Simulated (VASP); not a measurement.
# TiCo3 (Pm-3m) in VASP: notebook, part 2 of 3

VASP 6.6.1. Earlier steps stand in the parts before.

**3. Relaxation of cell and atoms, PBE+U, collinear spin, antiferromagnetic start**

INCAR

```
SYSTEM = TiCo3
PREC     = Accurate       ! precision mode
ENCUT    = 600            ! plane-wave cutoff, eV
EDIFF    = 1E-6           ! SCF threshold, eV
ISMEAR   = -1             ! smearing method
SIGMA    = 0.05           ! smearing width, eV
LREAL    = .FALSE.        ! projectors in reciprocal space
LASPH    = .TRUE.         ! aspherical terms in the spheres
NELM     = 100            ! most SCF steps
ALGO     = Normal         ! electronic algorithm
ISIF     = 3              ! what is computed and relaxed
LWAVE    = .FALSE.        ! write WAVECAR
LCHARG   = .FALSE.        ! write CHGCAR
ISPIN    = 2              ! spin polarisation
MAGMOM   = 2 -2 2 -1      ! initial moments
LORBIT   = 11             ! projections on sites
LMAXMIX  = 4              ! l up to which the mixer works
LDAU     = .TRUE.         ! DFT+U
LDAUTYPE = 2            
LDAUL    = 2 2            ! shell
LDAUU    = 3 3            ! U, eV
LDAUJ    = 0 0          
LDAUPRINT= 1            
GGA      = PE             ! functional
IBRION   = 2              ! ionic algorithm
NSW      = 40             ! ionic steps
EDIFFG   = -0.02          ! ionic threshold
```

KPOINTS

```
Automatic mesh
0
G
  6 6 6
  0 0 0
```

POSCAR

```
TiCo3
1.0
    3.5710000000      0.0000000000      0.0000000000
    0.0000000000      3.5710000000      0.0000000000
    0.0000000000      0.0000000000      3.5710000000
Co Ti
3 1
Direct
    0.5000000000      0.5000000000      0.0000000000
    0.5000000000      0.0000000000      0.5000000000
    0.0000000000      0.5000000000      0.5000000000
    0.0000000000      0.0000000000      0.0000000000
```

Potentials or basis: VASP PAW PBE potentials, release 64 (Co, Ti_sv).

Command:

```bash
$ cat potpaw_PBE.64/Co/POTCAR potpaw_PBE.64/Ti_sv/POTCAR > POTCAR
$ mpirun -np 1 vasp_std > vasp.out
```

Wall time 13 min (1 thread of AMD EPYC 9R45 (Zen 5), shared host); peak memory 0.22 GiB.

The run converged. Its results:

```yaml
Free_energy: -20.2937 eV
Relaxed_volume: 12.53 Å³/atom
Relaxed_cell: a = 3.513 Å, b = 4.060 Å, c = 3.513 Å, α = 90.00°, β = 90.00°, γ = 90.00°
Space_group_after_relaxing_to_0.05_Å: P4/mmm (No. 123)
Energy_gained_by_relaxing: 106.6 meV/atom
Ionic_steps: 9
Pressure_after_relaxing: 0.0 GPa
Band_gap_on_the_k_mesh: none (metal or under the smearing width)
Net_moment: 2.02 μB per cell
Site_moments: Co +1.76, -1.26; Ti -0.16 μB
Valence_electrons_inside_the_program's_atomic_spheres: Co 8.21, 8.36; Ti 10.20
```

The path:
```csv
step,energy change (eV),largest force (eV/Å),pressure (GPa),volume (Å³)
1,0.0000,0.0000,14.25,45.54
2,-0.2879,0.0000,-4.53,52.50
3,-0.2980,0.0000,-2.34,51.38
4,-0.3812,0.0000,-1.91,51.08
5,-0.4197,0.0000,-1.29,50.73
6,-0.4249,0.0000,-0.97,50.56
7,-0.4250,0.0000,-0.91,50.54
8,-0.4259,0.0000,0.52,49.90
9,-0.4263,0.0000,0.01,50.10
```

Final structure:
```
Co Ti
1.0
     3.51291    0.00000    0.00000
     0.00000    4.06004    0.00000
     0.00000    0.00000    3.51291
Co Ti
3 1
Cartesian
  1.7565 2.0300 0.0000
  1.7565 0.0000 1.7565
  0.0000 2.0300 1.7565
  0.0000 4.0600 0.0000
```

Levels at points of the mesh, in eV from the Fermi level:
Spin up:
```tsv
k point	band 18	band 19	band 20	band 21	band 22	band 23	band 24
(0.00, 0.00, 0.00)	-0.57	0.02	0.02	0.81	1.49	2.55	2.55
(0.50, 0.00, 0.00)	-0.88	-0.78	0.08	0.14	0.67	0.74	0.79
(0.00, 0.50, 0.00)	-1.33	-1.33	-1.23	-1.20	1.63	1.63	1.87
(0.50, 0.50, 0.00)	-1.85	-1.71	-0.53	-0.39	1.36	1.36	1.49
(0.50, 0.00, 0.50)	-1.89	-1.69	-1.40	0.87	0.87	0.98	1.86
(0.50, 0.50, 0.50)	-0.59	-0.17	0.14	0.32	0.32	0.77	1.10
```
Spin down:
```csv
k point,band 14,band 15,band 16,band 17,band 18,band 19,band 20,band 21,band 22,band 23
"(0.00, 0.00, 0.00)",-1.51,-1.36,-0.79,0.65,0.80,1.70,1.70,1.76,2.26,2.52
"(0.50, 0.00, 0.00)",-1.92,-1.45,-1.44,-1.43,-1.02,-0.39,0.51,1.34,1.64,1.83
"(0.00, 0.50, 0.00)",-1.94,-1.94,-1.00,-0.85,0.65,1.06,1.06,1.09,1.09,1.17
"(0.50, 0.50, 0.00)",-1.93,-1.59,-1.45,-1.36,-1.17,-1.06,-0.54,1.11,1.45,1.68
"(0.50, 0.00, 0.50)",-2.14,-2.14,-1.89,-0.76,-0.73,0.86,0.86,1.15,1.15,2.08
"(0.50, 0.50, 0.50)",-0.91,-0.91,-0.91,-0.10,-0.03,0.31,0.31,1.57,1.57,1.76
```

Eigenvalues of the final occupation matrices:
| site | spin | trace | eigenvalues |
| --- | --- | --- | --- |
| site 1 d | 1 | 4.52 | 0.89 0.90 0.90 0.91 0.93 |
| site 1 d | 2 | 2.77 | 0.19 0.19 0.74 0.82 0.83 |
| site 2 d | 1 | 3.14 | 0.25 0.61 0.61 0.82 0.85 |
| site 2 d | 2 | 4.32 | 0.84 0.84 0.86 0.87 0.89 |
| site 3 d | 1 | 4.52 | 0.89 0.90 0.90 0.91 0.93 |
| site 3 d | 2 | 2.77 | 0.19 0.19 0.74 0.82 0.83 |
| site 4 d | 1 | 0.82 | 0.11 0.17 0.17 0.17 0.20 |
| site 4 d | 2 | 0.96 | 0.13 0.18 0.18 0.22 0.25 |

Caveat: the U is typed as a test and isn't derived for this compound. The state reached can hang on the start; a lower one may exist.

**4. Relaxation of cell and atoms, PBE+U, collinear spin, antiferromagnetic start**

Edit INCAR of step 3 so:

```diff
@@ -20,3 +20,3 @@
 LDAUL    = 2 2            ! shell
-LDAUU    = 3 3            ! U, eV
+LDAUU    = 4 4            ! U, eV
 LDAUJ    = 0 0
```

KPOINTS is that of step 3.

POSCAR is that of step 3.

Potentials or basis: VASP PAW PBE potentials, release 64 (Co, Ti_sv).

Command:

```bash
$ cat potpaw_PBE.64/Co/POTCAR potpaw_PBE.64/Ti_sv/POTCAR > POTCAR
$ mpirun -np 1 vasp_std > vasp.out
```

OUTCAR:

```text
SYSTEM = TiCo3
   PREC = Accurate
   ENCUT = 600
   EDIFF = 1E-6
   ISMEAR = -1
   LREAL = .FALSE.
   LASPH = .TRUE.
   NELM = 100
   ISIF = 3
   ISPIN = 2
   LORBIT = 11
   GGA = PE
   IBRION = 2
   NSW = 40
   EDIFFG = -0.02

 ion  position               nearest neighbor table
   1  0.500  0.500  0.000-   2 2.53   3 2.53   4 2.53   2 2.53   3 2.53   2 2.53   4 2.53   2 2.53
                             3 2.53   4 2.53   3 2.53   4 2.53
   2  0.500  0.000  0.500-   1 2.53   3 2.53   4 2.53   1 2.53   4 2.53   1 2.53   3 2.53   1 2.53
                             3 2.53   4 2.53   4 2.53   3 2.53
   3  0.000  0.500  0.500-   1 2.53   2 2.53   4 2.53   1 2.53   4 2.53   2 2.53   4 2.53   4 2.53
                             1 2.53   2 2.53   1 2.53   2 2.53
   4  0.000  0.000  0.000-   1 2.53   2 2.53   3 2.53   2 2.53   3 2.53   1 2.53   3 2.53   3 2.53
                             1 2.53   2 2.53   2 2.53   1 2.53

  LATTYP: Found a simple cubic cell.
 ALAT       =     3.5710000000

  Lattice vectors:

 A1 = (   3.5710000000,   0.0000000000,   0.0000000000)
 A2 = (   0.0000000000,   3.5710000000,   0.0000000000)
 A3 = (   0.0000000000,   0.0000000000,   3.5710000000)

Analysis of symmetry for initial positions (statically):
=====================================================================
 Subroutine PRICEL returns:
 Original cell was already a primitive cell.

 Routine SETGRP: Setting up the symmetry group for a
 simple cubic supercell.

 Subroutine GETGRP returns: Found 48 space group operations
 (whereof 48 operations were pure point group operations)
 out of a pool of 48 trial point group operations.

The static configuration has the point symmetry O_h .

Analysis of symmetry for dynamics (positions and initial velocities):
=====================================================================
 Subroutine PRICEL returns:
 Original cell was already a primitive cell.

 Routine SETGRP: Setting up the symmetry group for a
 simple cubic supercell.

 Subroutine GETGRP returns: Found 48 space group operations
 (whereof 48 operations were pure point group operations)
 out of a pool of 48 trial point group operations.

The dynamic configuration has the point symmetry O_h .

Analysis of structural, dynamic, and magnetic symmetry:
=====================================================================
 Subroutine PRICEL returns:
 Original cell was already a primitive cell.

 Routine SETGRP: Setting up the symmetry group for a
 simple cubic supercell.

 Subroutine GETGRP returns: Found 16 space group operations
 (whereof 16 operations were pure point group operations)
 out of a pool of 48 trial point group operations.

The overall configuration has the point symmetry D_4h.

 Subroutine INISYM returns: Found 16 space group operations
 (whereof 16 operations are pure point group operations),
 and found     1 'primitive' translations

----------------------------------------------------------------------------------------

                                     Primitive cell

  volume of cell :      45.5375

  direct lattice vectors                    reciprocal lattice vectors
     3.571000000  0.000000000  0.000000000     0.280033604  0.000000000  0.000000000
     0.000000000  3.571000000  0.000000000     0.000000000  0.280033604  0.000000000
     0.000000000  0.000000000  3.571000000     0.000000000  0.000000000  0.280033604

  length of vectors
     3.571000000  3.571000000  3.571000000     0.280033604  0.280033604  0.280033604

  position of ions in fractional coordinates (direct lattice)
     0.500000000  0.500000000  0.000000000
[... 67 lines left out ...]
   dimension x,y,z NGX =    30 NGY =   30 NGZ =   30
   dimension x,y,z NGXF=    60 NGYF=   60 NGZF=   60
   ions per type =               3   1
   NGX,Y,Z   is equivalent  to a cutoff of  13.97, 13.97, 13.97 a.u.
   NGXF,Y,Z  is equivalent  to a cutoff of  27.93, 27.93, 27.93 a.u.
 SYSTEM =  TiCo3
   PREC   = accura    normal or accurate (medium, high low for compatibility)
   ISTART =      0    job   : 0-new  1-cont  2-samecut
   ICHARG =      2    charge: 1-file 2-atom 10-const
   ISPIN  =      2    spin polarized calculation?
   LNONCOLLINEAR =      F non collinear calculations
   LSORBIT =      F    spin-orbit coupling
   LASPH  =      T    aspherical Exc in radial PAW
   ENCUT  =  600.0 eV  44.10 Ry    6.64 a.u.   7.13  7.13  7.13*2*pi/ulx,y,z
   NELM   =    100;   NELMIN=  2; NELMDL= -5     # of ELM steps
   EDIFF  = 0.1E-05   stopping-criterion for ELM
   LREAL  =      F    real-space projection
   EDIFFG = -.2E-01   stopping-criterion for IOM
   NSW    =     40    number of steps for IOM
   IBRION =      2    ionic relax: 0-MD 1-quasi-New 2-CG
   NFREE  =      1    steps in history (QN), initial steepest desc. (CG)
   ISIF   =      3    stress and relaxation
   ISYM   =      2    0-nonsym 1-usesym 2-fastsym
   POTIM  = 0.5000    time-step for ionic-motion
   TEBEG  =    0.0;   TEEND  =   0.0 temperature during run
   PSTRESS=    0.0 pullay stress
   NELECT =      39.0000    total number of electrons
   NUPDOWN=      -1.0000    fix difference up-down
   EMIN   =  10.00;   EMAX   =-10.00  energy-range for DOS
   EFERMI =   0.00;   METHOD = LEGACY
   ISMEAR =    -1;   SIGMA  =   0.05  broadening in eV -4-tet -1-fermi 0-gaus
   EFERMI_NEDOS =   21; number of points for ismear=-14 and -15
   IALGO  =     38    algorithm
   IMIX   =      4    mixing-type and parameters
     AMIX     =   0.40;   BMIX     =  1.00
     AMIX_MAG =   1.60;   BMIX_MAG =  1.00
  volume/ion in A,a.u.               =      11.38        76.83
  Fermi-wavevector in a.u.,A,eV,Ry     =   1.554676  2.937911 32.885512  2.417017
  Thomas-Fermi vector in A             =   2.658727
   LORBIT       =     11    0 simple, 1 ext, 2 COOP (PROOUT), +10 PAW based schemes
 LDA+U is selected, type is set to LDAUTYPE =  2
   angular momentum for each species LDAUL =     2    2
   U (eV)           for each species LDAUU =   4.0  4.0
   J (eV)           for each species LDAUJ =   0.0  0.0
   GGA     = PE    functional components
   LHFCALC =     F    Hartree Fock is set to
   AEXX    =    0.0000 exact exchange contribution
   IVDW    =     0    specifies the selected vdW correction
   LEPSILON=     F    determine dielectric tensor
   LRPA    =     F    only Hartree local field effects (RPA)
 conjugate gradient relaxation of ions
 spin polarized calculation
  energy-cutoff  :      600.00
  volume of cell :       45.54
 maximum number of plane-waves:      1568
 NGX is ok and might be reduce to    30
   NGX = 15   NGY = 15   NGZ = 15

--------------------------------------- Ionic step        1  -------------------------------------------

 number of electron      38.9999990 magnetization       0.2335087

 Free energy of the ion-electron system (eV)
  ---------------------------------------------------
  ext. energy  EPLUGINS =         0.00000000
  ---------------------------------------------------
  free energy    TOTEN  =       -17.33173753 eV

  energy without entropy =      -17.31619809  energy(sigma->0) =      -17.32396781

 E-fermi :  11.1682     XC(G=0): -13.2429

 val. band max:       11.1618646120   @ k =   0.0000   0.5000   0.1667
 cond. band min:      11.1943269687   @ k =   0.0000   0.5000   0.0000
 fundamental gap:      0.0324623567
 Fermi energy:        11.1682404340

 spin component 1

 k-point     1 :       0.0000    0.0000    0.0000
  band No.  band energies     occupation
      1     -46.4751      1.00000
      2     -22.7054      1.00000
      3     -22.6807      1.00000
      4     -22.6807      1.00000
      5       2.5235      1.00000
      6       4.8080      1.00000
[... 1728 lines left out ...]
--------------------------------------- Ionic step        9  -------------------------------------------

 number of electron      39.0000012 magnetization       0.3634626

 Free energy of the ion-electron system (eV)
  ---------------------------------------------------
  ext. energy  EPLUGINS =         0.00000000
  ---------------------------------------------------
  free energy    TOTEN  =       -17.99503750 eV

  energy without entropy =      -17.97985523  energy(sigma->0) =      -17.98744637

 E-fermi :   8.8798     XC(G=0): -12.2403

 val. band max:        8.8797739476   @ k =   0.3333   0.3333   0.3333
 cond. band min:       8.8861924910   @ k =   0.1667   0.0000   0.0000
 fundamental gap:      0.0064185433
 Fermi energy:         8.8798358300

 spin component 1

 k-point     1 :       0.0000    0.0000    0.0000
  band No.  band energies     occupation
      1     -48.6881      1.00000
      2     -25.0711      1.00000
      3     -24.7892      1.00000
      4     -24.7891      1.00000
      5       1.0557      1.00000
      6       3.1609      1.00000
[... 1322 lines left out ...]
  FREE ENERGIE OF THE ION-ELECTRON SYSTEM (eV)
  ---------------------------------------------------
  free  energy   TOTEN  =       -17.9950374999 eV

  energy  without entropy=      -17.9798552335  energy(sigma->0) =      -17.98744637

 reached required accuracy - stopping structural energy minimisation

 total charge

# of ion       s       p       d       tot
------------------------------------------
    1        0.445   0.411   7.286   8.143
    2        0.477   0.433   7.262   8.172
    3        0.445   0.411   7.286   8.143
    4        2.237   6.168   1.708  10.113
--------------------------------------------------
tot          3.605   7.423  23.543  34.571

 magnetization (x)

# of ion       s       p       d       tot
------------------------------------------
    1        0.014  -0.029   1.829   1.813
    2       -0.048  -0.110  -1.830  -1.988
    3        0.014  -0.029   1.829   1.813
    4       -0.014  -0.037  -0.851  -0.901
--------------------------------------------------
tot         -0.034  -0.206   0.976   0.737
```

Run time: 10 min. Hardware: 1 thread of AMD EPYC 9R45 (Zen 5), shared host; peak memory 0.22 GiB.

Results:

| Quantity | Value |
| --- | --- |
| Free energy | -17.9950 eV |
| Relaxed volume | 13.60 Å³/atom |
| Relaxed cell | a = 3.671 Å, b = 4.036 Å, c = 3.671 Å, α = 90.00°, β = 90.00°, γ = 90.00° |
| Space group after relaxing (to 0.05 Å) | P4/mmm (No. 123) |
| Energy gained by relaxing | 165.8 meV/atom |
| Ionic steps | 9 |
| Pressure after relaxing | 0.0 GPa |
| Band gap on the k mesh | none (metal or under the smearing width) |
| Net moment | 0.36 μB per cell |
| Site moments | Co +1.81, -1.99; Ti -0.90 μB |
| Valence electrons inside the program's atomic spheres | Co 8.14, 8.17; Ti 10.11 |

The path:
| step | energy change (eV) | largest force (eV/Å) | pressure (GPa) | volume (Å³) |
| --- | --- | --- | --- | --- |
| 1 | 0.0000 | 0.0000 | 24.63 | 45.54 |
| 2 | -0.5394 | 0.0000 | -5.56 | 58.06 |
| 3 | -0.5996 | 0.0000 | -0.06 | 54.44 |
| 4 | -0.5997 | 0.0000 | -0.36 | 54.63 |
| 5 | -0.6317 | 0.0000 | -0.46 | 54.67 |
| 6 | -0.6626 | 0.0000 | -0.48 | 54.68 |
| 7 | -0.6628 | 0.0000 | -0.53 | 54.69 |
| 8 | -0.6631 | 0.0000 | 0.35 | 54.20 |
| 9 | -0.6633 | 0.0000 | 0.03 | 54.40 |

Final structure:
```xyz
4
Lattice="3.6715 0.0000 0.0000 0.0000 4.0357 0.0000 0.0000 0.0000 3.6715" Properties=species:S:1:pos:R:3 pbc="T T T"
Co    1.8357    2.0178    0.0000
Co    1.8357    0.0000    1.8357
Co    0.0000    2.0178    1.8357
Ti    0.0000    0.0000    0.0000
```

Eigenvalues of the final occupation matrices:
```csv
site,spin,trace,eigenvalues
site 1 d,1,4.57,0.90 0.90 0.91 0.92 0.93
site 1 d,2,2.74,0.12 0.12 0.82 0.84 0.84
site 2 d,1,2.73,0.04 0.15 0.82 0.82 0.89
site 2 d,2,4.56,0.89 0.90 0.90 0.93 0.94
site 3 d,1,4.57,0.90 0.90 0.91 0.92 0.93
site 3 d,2,2.74,0.12 0.12 0.82 0.84 0.84
site 4 d,1,0.43,0.06 0.06 0.08 0.08 0.15
site 4 d,2,1.29,0.12 0.20 0.20 0.26 0.51
```

Caveat: the volume moved by over 15 % at a fixed basis, so the end points are rough; the U is typed as a test and isn't derived for this compound. The state reached can hang on the start; a lower one may exist.

(Part 2 of 3 ends here.)
